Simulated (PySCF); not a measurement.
# SnS in PySCF: density of states with PBEsol

Aim: the density of states of SnS with PBEsol.

All numbers are computed with PySCF 2.14.0; they aren't measurements. Logs are shortened: lines on timing, memory, paths and dates and some standing lists are left out, and cuts for length are marked.

## (1) The structure

The cell holds a slab with vacuum, 4 atoms: a = 4.087 Å, b = 4.089 Å, c = 10.956 Å, α = 81.93°, β = 89.34°, γ = 89.99°.

## (2) Density of states, PBEsol

Contents of run.py:

```python
import json
import numpy as np
from pyscf.pbc import gto, scf, dft, df

cell = gto.Cell()
cell.basis = {'S': 'DZVP-MOLOPT-SR-GTH-q6', 'Sn': 'DZVP-MOLOPT-SR-GTH-q4'}
cell.pseudo = {'S': 'GTH-PBE-q6', 'Sn': 'GTH-PBE-q4'}
cell.fromfile('SnS.xyz')
cell.ke_cutoff = 66  # hartree
cell.exp_to_discard = 0.02
cell.precision = 1e-08
cell.space_group_symmetry = True
cell.symmorphic = False
cell.max_memory = 5880  # MB
cell.verbose = 4
cell.build()

res = {}
kpts = cell.make_kpts([7, 7, 3], space_group_symmetry=True, time_reversal_symmetry=True)
cell.space_group_symmetry = False  # the mesh holds the operations; no search on the supercells of the integral code
mf = dft.KRKS(cell, kpts, xc='pbesol')
mf = mf.multigrid_numint()
mf = mf.smearing(sigma=0.00183747, method='fermi')  # hartree
mf.conv_tol = 1e-07
mf.max_cycle = 60

mf.kernel()
res.update(converged=bool(mf.converged), e_tot=mf.e_tot, nelec=cell.nelectron, nao=cell.nao, mesh=list(map(int, cell.mesh)), a=cell.lattice_vectors().tolist(), coords=cell.atom_coords().tolist(),
           mo_energy=[np.real(x).tolist() for x in mf.mo_energy], mo_occ=[np.real(x).tolist() for x in mf.mo_occ])
res.update(e_free=mf.e_free, e_zero=mf.e_zero)
res.update(kpts=kpts.kpts_scaled_ibz.tolist(), weights=kpts.weights_ibz.tolist())
res['parts'] = {k: float(np.real(v)) for k, v in mf.scf_summary.items() if np.isscalar(v)}
json.dump(res, open('results.json', 'w'))
if not mf.converged:
    raise SystemExit('SCF not converged')

print('levels (eV)')
for i, kp in enumerate(res['kpts'][:40]):
    print('k %7.4f %7.4f %7.4f  ' % tuple(kp), ' '.join('%.3f' % (x * 27.211386) for x in res['mo_energy'][i][:15]))

mf = mf.to_khf()  # unfold to the whole mesh
kpts = mf.kpts
# Mulliken populations
dm, s = np.asarray(mf.make_rdm1()), np.asarray(mf.get_ovlp())
sites = cell.aoslice_by_atom()[:, 2:]
tot = np.einsum('kij,kji->i', dm, s).real / len(kpts)
res['mulliken'] = [cell.atom_charge(i) - tot[a0:a1].sum() for i, (a0, a1) in enumerate(sites)]
print('Mulliken charges', np.round(res['mulliken'], 5))

# density of states, Gaussians of 0.15 eV
e = np.asarray(mf.mo_energy).real.reshape(1, -1) * 27.211386
ef = mf.get_fermi()
ef = np.max(ef) * 27.211386
x = np.arange(-15, 10.01, 0.1) + round(ef, 1)
dos = np.exp(-((x[:, None, None] - e) / 0.15) ** 2 / 2).sum(-1).T / (0.15 * np.sqrt(2 * np.pi) * len(kpts)) * 2
res.update(dos_e=x.tolist(), dos=dos.tolist())
for a, b in zip(x[::5], dos.T[::5]):
    print('%8.2f' % a, ' '.join('%9.4f' % y for y in b))

# density on a uniform mesh
grids = dft.gen_grid.UniformGrids(cell)
grids.mesh = [23, 23, 57]
grids.build()
ni = dft.numint.KNumInt()
rho = [ni.get_rho(cell, x, grids, kpts) for x in [dm]]
np.save('rho.npy', np.reshape(rho, (-1, *grids.mesh)))
res['done'] = True
json.dump(res, open('results.json', 'w'))
```

Contents of SnS.xyz:

```xyz
4
Lattice="4.0866275779 0.0000000000 0.0000000000 0.0006361976 4.0891610482 0.0000000000 0.1254776075 1.5373483249 10.8471249789" Properties=species:S:1:pos:R:3 pbc="T T T"
Sn     3.1135069680      3.8222970254      6.8811794023
Sn     1.0992344150      1.8042123477      3.9659455766
S      3.1282360392      3.8351622560      4.3347069322
S      1.0845053438      1.7913471171      6.5124180467
```

Potentials or basis: DZVP-MOLOPT-SR/GTH-PBE (potentials made for PBE).

On the command line:

```bash
OMP_NUM_THREADS=4 python -u run.py > log
```

Output:

```text
Discarded 0 diffused primitive functions, 0 contracted functions
time reversal: False
k-points in IBZ                         weights
  0:  0.000000,  0.000000,  0.000000    1/147
  1:  0.000000,  0.000000,  0.666667    2/147
  2:  0.000000,  0.571429,  0.000000    2/147
  3:  0.000000,  0.571429,  0.333333    2/147
  4:  0.000000,  0.571429,  0.666667    2/147
  5:  0.000000,  0.714286, -0.000000    2/147
[... 66 lines left out ...]
 72:  0.857143,  0.857143,  0.333333    2/147
 73:  0.857143,  0.857143,  0.666667    2/147

******** <class 'pyscf.pbc.scf.smearing.SmearingKsymAdaptedKRKS'> ********
method = SmearingKsymAdaptedKRKS
initial guess = minao
damping factor = 0
level_shift factor = 0
DIIS = <class 'pyscf.scf.diis.CDIIS'>
diis_start_cycle = 1
diis_space = 8
diis_damp = 0
SCF conv_tol = 1e-07
SCF conv_tol_grad = None
SCF max_cycles = 60
direct_scf = True
direct_scf_tol = 1e-13

******** PBC SCF flags ********
N kpts (BZ) = 147
N kpts (IBZ) = 74
Exchange divergence treatment (exxdiv) = ewald
    madelung (= occupied orbital energy shift) = 0.050012988515752185
    Total energy shift due to Ewald probe charge = -1/2 * Nelec*madelung = -0.500129885158
DF object = <pyscf.pbc.df.fft.FFTDF object>
XC functionals = pbesol
small_rho_cutoff = 0
Uniform grid, mesh = [31 31 77]
Set gradient conv threshold to 0.000316228
nelec by numeric integration = 19.999999999996685
init E= -26.6777452733785
    sigma = 0.00183747  Optimized mu = 0.109187580323  entropy = 0.000171112629676
nelec by numeric integration = 20.00000000099217
    Total E(T) = -27.1847073886514  Free energy = -27.1847077030657  E0 = -27.1847075458586
cycle= 1 E= -27.1847073886514  delta_E= -0.507  |g|= 5.53  |ddm|= 28.7
    sigma = 0.00183747  Optimized mu = -0.0282122904692  entropy = 4.75859149045e-08
nelec by numeric integration = 20.0000000003412
    Total E(T) = -26.7136169415565  Free energy = -26.713616941644  E0 = -26.7136169416003
cycle= 2 E= -26.7136169415565  delta_E= 0.471  |g|= 10.9  |ddm|= 27.1
    sigma = 0.00183747  Optimized mu = 0.0612665747294  entropy = 8.74837606689e-07
nelec by numeric integration = 20.000000000598398
    Total E(T) = -27.376493917556  Free energy = -27.3764939191635  E0 = -27.3764939183597
cycle= 3 E= -27.376493917556  delta_E= -0.663  |g|= 1.14  |ddm|= 18.6
    sigma = 0.00183747  Optimized mu = 0.0582075107589  entropy = 2.27647377313e-06
nelec by numeric integration = 20.000000000856538
    Total E(T) = -27.3835408552011  Free energy = -27.383540859384  E0 = -27.3835408572925
cycle= 4 E= -27.3835408552011  delta_E= -0.00705  |g|= 0.675  |ddm|= 3.06
    sigma = 0.00183747  Optimized mu = 0.0613523203346  entropy = 1.20172963799e-06
nelec by numeric integration = 20.000000000763798
    Total E(T) = -27.3870063067864  Free energy = -27.3870063089946  E0 = -27.3870063078905
cycle= 5 E= -27.3870063067864  delta_E= -0.00347  |g|= 0.0293  |ddm|=  1.2
    sigma = 0.00183747  Optimized mu = 0.0606273734905  entropy = 1.26106848645e-06
nelec by numeric integration = 20.00000000076543
    Total E(T) = -27.3870128657623  Free energy = -27.3870128680794  E0 = -27.3870128669209
cycle= 6 E= -27.3870128657623  delta_E= -6.56e-06  |g|= 0.00555  |ddm|= 0.0989
    sigma = 0.00183747  Optimized mu = 0.0606399810884  entropy = 1.25204982363e-06
nelec by numeric integration = 20.000000000765002
    Total E(T) = -27.3870132117532  Free energy = -27.3870132140538  E0 = -27.3870132129035
cycle= 7 E= -27.3870132117532  delta_E= -3.46e-07  |g|= 0.00101  |ddm|= 0.0206
    sigma = 0.00183747  Optimized mu = 0.0606345088536  entropy = 1.25108544962e-06
nelec by numeric integration = 20.00000000076497
    Total E(T) = -27.3870132178869  Free energy = -27.3870132201858  E0 = -27.3870132190364
cycle= 8 E= -27.3870132178869  delta_E= -6.13e-09  |g|= 0.00019  |ddm|= 0.00174
    sigma = 0.00183747  Optimized mu = 0.060630277567  entropy = 1.25083377178e-06
nelec by numeric integration = 20.000000000764963
    Total E(T) = -27.3870132173121  Free energy = -27.3870132196104  E0 = -27.3870132184612
Extra cycle  E= -27.3870132173121  delta_E= 5.75e-10  |g|= 0.00036  |ddm|= 0.000992
converged SCF energy = -27.3870132173121
levels (eV)
k  0.0000  0.0000  0.0000   -12.493 -10.839 -5.511 -3.292 -2.884 -2.401 -2.394 -0.833 -0.828 0.916 2.582 5.180 5.325 5.727 5.745
k  0.0000  0.0000  0.6667   -12.493 -10.839 -5.512 -3.292 -2.880 -2.401 -2.394 -0.833 -0.828 0.912 2.520 5.180 5.485 5.727 5.745
k  0.0000  0.5714  0.0000   -11.594 -11.142 -6.382 -5.882 -1.866 -1.391 -1.194 -0.673 0.219 0.851 2.419 3.362 3.393 3.924 4.297
k  0.0000  0.5714  0.3333   -11.594 -11.142 -6.382 -5.882 -1.864 -1.391 -1.194 -0.673 0.215 0.855 2.421 3.360 3.393 3.924 4.257
k  0.0000  0.5714  0.6667   -11.594 -11.142 -6.382 -5.882 -1.866 -1.390 -1.194 -0.673 0.220 0.850 2.418 3.365 3.394 3.924 4.297
k  0.0000  0.7143 -0.0000   -12.058 -10.886 -6.300 -4.950 -2.430 -1.806 -1.618 -0.578 0.320 0.603 2.948 3.357 3.855 4.673 5.120
[... 32 lines left out ...]
k  0.7143  0.2857 -0.0000   -11.683 -10.875 -5.965 -5.076 -3.703 -2.169 -1.882 -0.927 -0.671 0.489 2.718 4.356 4.429 5.296 5.504
k  0.7143  0.2857  0.3333   -11.683 -10.875 -5.966 -5.076 -3.703 -2.169 -1.883 -0.926 -0.670 0.489 2.710 4.361 4.420 5.295 5.518
Mulliken charges [ 0.39678  0.39678 -0.39678 -0.39678]
  -14.10    0.0000
  -13.60    0.0000
  -13.10    0.0000
  -12.60    0.2734
  -12.10    1.2892
  -11.60    1.7636
[... 43 lines left out ...]
   10.40    1.3890
   10.90    1.9648
```

Run time: 8.3 min. Hardware: 4 threads of Intel Xeon at 2.50GHz (Skylake/Cascade Lake), shared host; peak memory 2 GiB.

Results:

- Free energy: -745.2386 eV
- Band gap on the k mesh: 1.50 eV, indirect (least direct gap 1.56 eV)
- Mulliken charges: Sn +0.40; S -0.40 e

States per cell in windows of 1 eV (zero at the valence-band top; states under -8 eV left out):
| from (eV) | total |
| --- | --- |
| -8.0 | 1.00 |
| -7.0 | 2.07 |
| -6.0 | 0.86 |
| -5.0 | 1.00 |
| -4.0 | 2.69 |
| -3.0 | 3.16 |
| -2.0 | 2.67 |
| -1.0 | 2.47 |
| 0.0 | 0.08 |
| 1.0 | 1.02 |
| 2.0 | 2.68 |
| 3.0 | 2.69 |
| 4.0 | 4.13 |
| 5.0 | 1.48 |
| 6.0 | 0.53 |
| 7.0 | 2.59 |

Caveat: Mulliken charges move with the basis; spin-orbit coupling is left out, which moves the levels of the heavy elements; the basis of atomic orbitals isn't converged, which shifts pressures, moduli and gaps.
